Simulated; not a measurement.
**What is wrong with this input? (MnPt)**

Someone meant to compute MnPt with PBE, plane waves and PAW and wrote this input.

```yaml
crystal:
  lattice:
    - [2.83, 0.0, 0.0]
    - [0.0, 2.83, 0.0]
    - [0.0, 0.0, 3.66]
  atoms:
    - { symbol: Mn, position: [0.0, 0.0, 0.0] }
    - { symbol: Pt, position: [0.5, 0.5, 0.5] }
basis:
  ecutwfc: 420
kpoints:
  mp_grid: { grid: [14, 14, 12] }
hamiltonian:
  xc: pbe
scf:
  occupations: { method: gaussian, width: 0.1 }
  max_iter: 97
output:
  forces: true
  stress: true
  eigenvalues: true
magnetization:
  spin_polarized: true
  initial_magnetization: 7.0
  spin_locking: { lock_magnetization: hard }
```

Command:

```bash
dft run input.yaml --threads 1 --pin off --max-ram 2560MiB --backend cpu --events-out ev --progress --plain --runs-dir out
```

Output, shortened (HF is the Harris–Foulkes energy, dr2 the density residual in eV):

```text
Space group: P4/mmm (ITA 123), of the structure as read, at distance tolerance 3.1e-5 Å
k-points: 252 of 2352
Initial density: superposition of atomic densities
Starting moments: Σ|m| = 7 μB on 2 of 2 sites
SCF iter   1: HF=-16417.709766 eV  Δρ=9.94e-2 (↑9.94e-2 ↓9.48e-2) dr2=2.40e0  dr2_m=2.12e0  M=7.000 μB ∫|m|=7.000 μB
SCF iter   2: HF=-16417.828036 eV  Δρ=6.87e-2 (↑6.87e-2 ↓6.70e-2) dr2=1.27e0  dr2_m=1.03e0  M=7.000 μB ∫|m|=7.000 μB
SCF iter   3: HF=-16417.871587 eV  Δρ=7.67e-3 (↑6.04e-3 ↓7.67e-3) dr2=5.44e-2  dr2_m=1.71e-3  M=7.000 μB ∫|m|=7.000 μB
SCF iter   4: HF=-16417.886158 eV  Δρ=5.33e-3 (↑5.33e-3 ↓2.38e-3) dr2=1.34e-2  dr2_m=2.10e-3  M=7.000 μB ∫|m|=7.000 μB
   ...
SCF iter   9: HF=-16417.885748 eV  Δρ=1.41e-5 (↑1.36e-5 ↓1.41e-5) dr2=1.85e-7  dr2_m=1.76e-8  M=7.000 μB ∫|m|=7.000 μB
SCF iter  10: HF=-16417.885748 eV  Δρ=3.80e-6 (↑1.70e-6 ↓3.80e-6) dr2=2.47e-9  dr2_m=1.57e-9  M=7.000 μB ∫|m|=7.000 μB
SCF iter  11: F=-16417.885748 eV  HF=-16417.885748 eV  Δρ=7.89e-7 (↑1.35e-7 ↓7.89e-7) dr2=9.46e-11  dr2_m=5.07e-11  M=7.000 μB ∫|m|=7.000 μB
SCF 1 converged in 11 iterations: F = -16417.885748 eV  dr2 = 9.46e-11
SCF converged after 11 iterations
Stability checked in part: among states of this total moment the steps that led to this state did not find it unstable. No probe was made; neither looks for a lower state of another moment (fixed_total_moment; see scf.lower_state_search)
Magnetization: 7.0000 μB (20.0000 up, 13.0000 down)
Absolute magnetization: 7.0000 μB (∫|ρ↑−ρ↓|, with the PAW one-centre terms)
Per-site moments (μB) at R_I (Å): [(4.6286, 1.1185), (1.5057, 1.1185)]
Free energy (F): -16417.885748 eV
E sigma→0 (E₀):  -16417.881298 eV
Entropy (-TS):   -0.008901 eV (-4.450 meV/atom)
Fermi energy:    21.005898 (↑ 24.396223, ↓ 17.615574) eV
--- Forces (eV/Å), atoms counted from 1 ---
  atom   1  Mn     0.00000000     0.00000000     0.00000000
  atom   2  Pt     0.00000000     0.00000000     0.00000000
--- Stress (GPa, compression-positive) ---
       45.284808       0.000000       0.000000
        0.000000      45.284808       0.000000
        0.000000       0.000000      50.441461
  P = ⅓ Tr σ = 47.0037 GPa (470.037 kbar)
```

**Question.** The run converged, but its numbers aren't those of the intended crystal and state. Why?

**Answer.** The fault is a total moment locked at a wrong value. The lock holds the cell at a moment that isn't its own. The cure is the lock released.

The change to the input (which also takes the iteration limit of the reference run):

```diff
 crystal:
   atoms:
-    - { symbol: Mn, position: [0.0, 0.0, 0.0] }
-    - { symbol: Pt, position: [0.5, 0.5, 0.5] }
+    - { symbol: Mn, position: [0.0, 0.0, 0.0], spin: 4.05 }
+    - { symbol: Pt, position: [0.5, 0.5, 0.5], spin: 0.42 }
 scf:
-  max_iter: 97
 magnetization:
-  initial_magnetization: 7.0
-  spin_locking: { lock_magnetization: hard }
```

With the mended input the run converges and gives a pressure of 4.70 GPa, no gap, site moments (μB) Mn +3.75, Pt +0.39. The faulty run's energy lay 2.29 eV per atom higher. The faulty run also carried warnings: given moment on shells.

The mended run took 31 s on 1 thread of Arm Neoverse V1, on a shared host, peak memory 0.52 GiB.